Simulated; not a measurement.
AlIr, 2 atoms in the cell. The typed cell holds 2 atoms: a = 2.995 Å, b = 2.995 Å, c = 2.995 Å, α = 90.00°, β = 90.00°, γ = 90.00°. The cell comes from a database or a generator and needn't be the stable form of this composition. The cell isn't the ideal one: atoms moved at random, drawn with an rms of 0.05 Å.

* Program: an electronic-structure code
* Task: single point
* Functional: PBEsol
* Potentials or basis: all-electron LAPW, scalar-relativistic
* Cutoff: 255 eV (chosen from the basis error)
* Basis error allowed: 0.001 eV/atom
* k mesh: 9 × 9 × 9
* Occupations: fermi-dirac, width 0.05 eV
* Spin: no spin polarisation

Potentials or basis: all-electron LAPW, scalar-relativistic.

Run with:

```sh
$ dft run input.yaml --threads 1 --pin off --max-ram 3072MiB --backend cpu --events-out ev --progress --plain --runs-dir out
```

Hardware: 1 thread of Arm Neoverse V2 (shared host).

Task: How long does it take, and how much memory?

Result: Run time: 2.1 min on 1 thread of Arm Neoverse V2, on a shared host, peak memory 0.9 GiB. Counts: scf iterations 8, plane waves 251, k points 365, bands 32.
